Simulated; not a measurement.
# Li2HN, one structure, two calculations

Cell: a Materials Project structure (computed, not necessarily an observed phase), ions relaxed with PBE at fixed cell.

Space group Pnma (No. 62); a = 7.8392, b = 3.6005, c = 4.9175 Å.

| site | Wyckoff | site symmetry | x | y | z |
| --- | --- | --- | --- | --- | --- |
| Li1 | 4c | .m. | 0.6013 | 0.2500 | 0.0387 |
| Li5 | 4c | .m. | 0.7034 | 0.2500 | 0.5931 |
| H | 4c | .m. | 0.9212 | 0.2500 | 0.1099 |
| N | 4c | .m. | 0.8516 | 0.2500 | 0.2894 |

One atom of each set is listed.

First run. Level of theory: DFT, PBE, plane waves and PAW, scalar-relativistic, 420 eV cutoff, Γ-centred 4×8×6 k-points, Fermi–Dirac smearing 0.02 eV.

| site | V_zz (10²¹ V/m²) | η |
| --- | --- | --- |
| Li1 | -0.10 | 0.83 |
| Li5 | 0.40 | 0.14 |
| H | 3.60 | 0.02 |
| N | 6.13 | 0.16 |

Second run. The same atoms and settings, except that the functional is r2SCAN and the cutoff is 500 eV.

(1) Given the first result, estimate the second.

Answers

(1) 

```
site   V_zz     η  change of V_zz
 Li1  -0.11  0.77           -0.01
 Li5   0.41  0.14           +0.01
   H   3.60  0.02            0.00
   N   6.62  0.15           +0.49
```

The largest change of V_zz is on N, from 6.13 to 6.62. In per cent, |V_zz| changes by 0 on H, +8 on N (all sites that start above 0.5).

With these PAW files V_zz is typically within 2 to 3 % of all-electron values, but misses above 10 % occur on Li.
For the second run: The largest force is 0.3 eV/Å, so the atoms aren't at the calculated equilibrium and relaxing them would move these values.

Of two timed runs behind this (inputs of 16 atoms), the shorter took 53 s of wall time and the longer 60 s, on one thread of Arm Neoverse V2. Launch command: `dft run input.yaml --threads 1 --pin off --max-ram 2560MiB --backend cpu --events-out ev --progress --plain --runs-dir out`. The hosts were shared with other jobs. The program was a development build.
